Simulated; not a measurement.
A run of the program is set up as follows.

File input.yaml:

```yaml
crystal:
  lattice:
    - [0.0, 3.08, 3.08]
    - [3.08, 0.0, 3.08]
    - [3.08, 3.08, 0.0]
  atoms:
    - { symbol: Te, position: [0.5, 0.5, 0.5] }
    - { symbol: In, position: [0.0, 0.0, 0.0] }
hamiltonian:
  xc: lda
  pseudopotentials: { kind: paw }
kpoints:
  mp_grid: { grid: [6, 6, 6] }
scf:
  occupations: { method: fermi_dirac, width: 0.05 }
output:
  forces: true
  stress: true
elastic:
  mode: relaxed_ion
  stencil: two_point
```

Potentials or basis: built-in PAW.

The run is started by

```sh
$ dft run input.yaml --threads 2 --pin off --max-ram 5632MiB --backend cpu --events-out ev --progress --plain --runs-dir out
```

Task: What does it give for the elastic constants C11, C12, C44?

Result: 52, 39, -3 GPa.

Task: Predict the Voigt bulk modulus.

Result: 43 GPa.

Task: What does it give for the pressure?

Result: -1.4 GPa.

Elastic tensor in Voigt notation (GPa, in the Cartesian axes of the cell as first typed):
```
52 39 39  0  0  0
39 52 39  0  0  0
39 39 52  0  0  0
 0  0  0 -3  0  0
 0  0  0  0 -3  0
 0  0  0  0  0 -3
```

Caveat: the elastic tensor has a negative eigenvalue, so either the cell is unstable as it stands or the mesh is too thin; the PAW data sets come from PBE, with cores solved anew for the run's functional, which leaves a small shift of forces and pressure. The run has no spin-orbit coupling, so splittings on Te are missing.

Run time: the LDA elastic-constant run behind this (2 atoms in its input) took 5.6 s (wall time) on 2 threads of Arm Neoverse V1, with a peak memory of 0.37 GiB. The host was shared, so the time is rough. The program was a development build.
